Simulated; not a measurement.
# Computed properties of GdAg

```
Gd Ag
1.0
     3.66000    0.00000    0.00000
     0.00000    3.66000    0.00000
     0.00000    0.00000    3.66000
Gd Ag
1 1
Direct
  0.50000 0.50000 0.50000
  0.00000 0.00000 0.00000
```

Atoms are numbered in the order listed.

The cell is COD entry 1509358, as deposited and not checked against the literature; nothing was relaxed.

Semilocal functionals without a Hubbard term describe localised f shells poorly; where the shell is localised, the real material differs.

The magnetic state is the one reached from the start moments; no search over orders was made, so it needn't be the ground state.

No spin–orbit coupling, which matters for the heavy atoms here.

All numbers are computed: DFT, PBE, all-electron LAPW, scalar-relativistic; DFT, PBE, PAW with the program's default frozen-core files, scalar-relativistic.

For LAPW: a Γ-centred 11×11×11 k mesh, Fermi–Dirac smearing of 0.05 eV, basis error target 0.25 meV/atom, spin-polarised from start moments Gd1 7 μB. PAW takes a cutoff of 420 eV at this cell. The runs share mesh, smearing and spin set-up. Values come from LAPW unless marked.

```yaml
Band_gap: "none: bands cross the Fermi level, a metal"
Moment_of_the_cell: 7.18 μB
Löwdin_charges_with_0.17_e_of_the_cell_spilling_out_of_the_atomic_basis_so_their_sizes_and_signs_hang_on_that_basis: Gd1 -0.16, Ag2 0.33 e
Bader_charges_from_the_PAW_run: Gd1 +1.28, Ag2 -1.28 e
Volume_per_atom: 24.51 Å³
```

Q: Predict this quantity. Pressure at this cell.

A: 1.23 GPa.

Q: Moments in the spheres: what does the calculation give?

A: Gd1 7.06, Ag2 0.03 μB.

Q: Predict this quantity. Density of states at the Fermi level (0.2 eV bin).

A: 1.91 states/eV per cell.

Run times: of two timed runs behind this (inputs of 2 atoms), the shorter took 16 s of wall time and the longer 51 s, on one thread (processor not recorded). The program was a development build.
